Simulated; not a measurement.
In2Au: enthalpy against pressure

In2Au, Fm-3m, a = 6.540 Å. The structure is a COD entry; whether it is the stable form wasn't checked. The program: PBEsol, PAW, 420 eV, Γ-centred 12×12×12 mesh on 3 atoms, Gaussian smearing 0.10 eV; no spin polarisation. Cell and atoms are relaxed at each pressure, and no other structure is tried, so the rows at high pressure may lie past a change of phase. y is the enthalpy over the state at zero pressure; there V0 = 23.310 Å³/atom. The pressures are the targets, met within 0.05 GPa.

| P (GPa) | y (eV/atom) |
| --- | --- |
| -3.0 | -0.4476 |
| 0.0 | 0.0000 |
| 3.0 | 0.4272 |
| 8.0 | ? |
| 15.0 | 2.0138 |
| 30.0 | 3.8292 |
| 60.0 | 7.1353 |

**Question.** Fit y = c1 P + c2 P² + c3 P³ to the other rows, say what c1 and c2 mean, and predict the missing value.

**Answer.** Least squares on the rows shown. y = 0.14380 P − 0.00066891 P² + 4.2393×10⁻⁶ P³. Since dH/dP = V, c1 is V0: 0.14380 eV/GPa × 160.2 = 23.037 Å³ against 23.310; c2 = −V0/(2B0) gives B0 = 107 GPa, where a Birch–Murnaghan fit to the volumes of the same runs (not shown) gives 67 GPa: a cubic over this range folds the higher terms into c2. Above P = −c2/(3 c3) = 53 GPa the cubic's slope, the volume, would rise with pressure, so the form fails there. At P = 8.0 the fit asked for gives 1.1098 eV/atom. The run gave 1.1081 eV/atom, so the fit is 0.0017 eV/atom too high, within the rms miss on the fitted rows (0.0057 eV/atom).

Spin–orbit coupling is left out, which can shift energies with elements as heavy as these.

Run times: 7 of the runs behind this (inputs of 3 atoms) needed 14 to 39 s of wall time each (median 32 s), on one thread of Arm Neoverse V1 or Arm Neoverse V2. Among them: PBEsol cell relaxation, 27 s. Launch command: `dft run input.yaml --threads 1 --pin off --max-ram 2560MiB --backend cpu --events-out ev --progress --plain --runs-dir out`. The hosts were shared, so the times are rough. The program was a development build.
